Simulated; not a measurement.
## AgI: what changed settings do

All trials start from this input:

```yaml
crystal:
  lattice:
    - [4.47138773, 0.0, 0.0]
    - [0.0, 4.47138773, 0.0]
    - [0.0, 0.0, 6.6454011]
  atoms:
    - { symbol: Ag, position: [0.0, 0.0, 0.0] }
    - { symbol: Ag, position: [0.5, 0.5, 0.0] }
    - { symbol: I, position: [0.0, 0.5, 0.72081676] }
    - { symbol: I, position: [0.5, 0.0, 0.27918324] }
basis:
  ecutwfc: 420
kpoints:
  mp_grid: { grid: [4, 4, 2] }
hamiltonian:
  xc: pbe
scf:
  occupations: { method: gaussian, width: 0.1 }
output:
  forces: true
  stress: true
  eigenvalues: true
```

Command:

```bash
dft run input.yaml --threads 1 --pin off --max-ram 1331MiB --backend cpu --events-out ev --progress --plain --runs-dir out
```

The run converges in 7 SCF iterations on 12 irreducible k-points: pressure 0.72 GPa, largest force 0.011 eV/Å, gap on the sampled k-points 1.48 eV.

These settings were drawn at random to show what each does; none of the numbers is a converged property of the crystal. Each trial's input is given as a difference from the reference's; energies are extrapolated to zero smearing where there is one, and pressure is positive in compression. Charged cells sit in a uniform background, and their pressures hang on that convention.

Trial 1 (volume scaled):

```diff
 crystal:
   lattice:
-    - [4.47138773, 0.0, 0.0]
-    - [0.0, 4.47138773, 0.0]
-    - [0.0, 0.0, 6.6454011]
+    - [4.380109307, 0.0, 0.0]
+    - [0.0, 4.380109307, 0.0]
+    - [0.0, 0.0, 6.5097426044]
   atoms:
-    - { symbol: I, position: [0.0, 0.5, 0.72081676] }
+    - { symbol: I, position: [0.0, 0.5, 0.72081676], spin: 3.0 }
 basis:
+  ecutrho_ratio: 4
 kpoints:
-  mp_grid: { grid: [4, 4, 2] }
+  mp_grid: { grid: [2, 2, 1] }
 hamiltonian:
-  xc: pbe
+  xc: revpbe
+  dispersion: none
 scf:
-  occupations: { method: gaussian, width: 0.1 }
+  occupations: { method: fixed }
+  lower_state_search: "off"
 output:
+  populations: true
+  dos: { method: smearing }
+magnetization:
+  spin_polarized: true
```

The program refuses the input:

```text
Error: inconsistent input (scf.occupations.method, magnetization): a σ = 0 step fill (method: fixed, or a smearing width below the step floor) with no hard lock on the total moment puts the same N_el/2 bands in each spin channel, which gives a total moment of zero, but the starting moments sum to +3.0000 μB …
```

Next try, with these keys changed back:

```diff
 scf:
-  occupations: { method: fixed }
+  occupations: { method: gaussian, width: 0.1 }
```

The run converges in 14 SCF iterations on 3 irreducible k-points: pressure 5.45 GPa, largest force 0.858 eV/Å, gap on the sampled k-points 1.59 eV, cell moment 0.00 μB. It warns that the starting moments were lost. Forces of revPBE on these PAW sets can be off by 10 %.

Trial 2:

```diff
 basis:
-  ecutwfc: 420
+  ecutwfc: "13 Ha"
```

The run converges in 7 SCF iterations on 12 irreducible k-points: energy 2.48 meV per atom above the reference, pressure 0.72 GPa, largest force 0.012 eV/Å, gap on the sampled k-points 1.48 eV. It warns that the cutoff lies under the recommended one, 420 eV for these potentials.

Trial 3:

```diff
 basis:
-  ecutwfc: 420
+  ecutwfc: 200
```

The run converges in 8 SCF iterations on 12 irreducible k-points: energy 9.64 eV per atom above the reference, pressure 0.90 GPa (unreliable at so low a cutoff), largest force 0.381 eV/Å (unreliable too), gap on the sampled k-points 1.55 eV. It warns that the cutoff lies under the recommended one, 420 eV for these potentials.

Trial 4:

```diff
 hamiltonian:
-  xc: pbe
+  xc: PBE96
 scf:
-  occupations: { method: gaussian, width: 0.1 }
+  occupations: { method: tetrahedron }
+  max_iter: 55
```

The program refuses the input:

```text
Error: YAML parse error: error: line 16 column 7: hamiltonian.xc: unknown variant `PBE96`, expected one of `lda`, `lda-pw`, `pw92`, `pbe`, `pbesol`, `rpbe`, `revpbe`, `blyp`, `pbe0`, `revpbe0`, `b3lyp`, `b3lyp5`, `hse06`, `wpbeh`, `hiss`, `lc_wpbe`, `cam_b3lyp`, `hf`, `r2scan` …
```

Next try, with these keys changed back:

```diff
 hamiltonian:
-  xc: PBE96
+  xc: pbe
```

The run converges in 7 SCF iterations on 12 irreducible k-points: the reference's energy to 0.01 meV per atom, pressure 0.72 GPa, largest force 0.011 eV/Å, gap on the sampled k-points 1.48 eV. It warns that the printed bands weren't solved further after the SCF; that forces and stress under tetrahedra may miss the energy's slope.

Trial 5 (volume scaled):

```diff
 crystal:
   lattice:
-    - [4.47138773, 0.0, 0.0]
-    - [0.0, 4.47138773, 0.0]
-    - [0.0, 0.0, 6.6454011]
+    - [4.2832355237, 0.0, 0.0]
+    - [0.0, 4.2832355237, 0.0]
+    - [0.0, 0.0, 6.3657682535]
 hamiltonian:
-  xc: pbe
+  xc: blyp
```

The run converges in 7 SCF iterations on 12 irreducible k-points: pressure 10.68 GPa, largest force 1.643 eV/Å, gap on the sampled k-points 1.46 eV. Forces of BLYP on these PAW sets can be off by 10 %.

Trial 6:

```diff
 kpoints:
-  mp_grid: { grid: [4, 4, 2] }
+  mp_grid: { grid: [2, 2, 1] }
 scf:
-  occupations: { method: gaussian, width: 0.1 }
+  occupations: { method: gaussian, width: "0.02 Ry" }
+  max_iter: 300
+relax:
+  adjacent_minimum: "off"
+  f_tol: 0.1
+  max_steps: 5
```

The relaxation ends after 3 steps and 19 SCF iterations, 2.09 meV per atom in free energy under its start, at 33.22 Å³/atom: energy 79.1 meV per atom above the reference, pressure 0.69 GPa, largest force 0.006 eV/Å, gap on the sampled k-points 1.40 eV. It warns that the SCF threshold is loose for the stress.

Trial 7:

```diff
+total_charge: 1
```

The run converges in 10 SCF iterations on 12 irreducible k-points: pressure -1.57 GPa (with the neutralising background of the charged cell), largest force 0.324 eV/Å, no gap.

Wall times with 4 atoms in the input, where recorded: BLYP single point, 6.1 s; PBE single point (5 runs), 3.2 to 10 s each; PBE relaxation, 7 s; revPBE single point, 7.7 s. They ran on one thread (processor not recorded). Each time covers all that its run computed. The program was a development build.
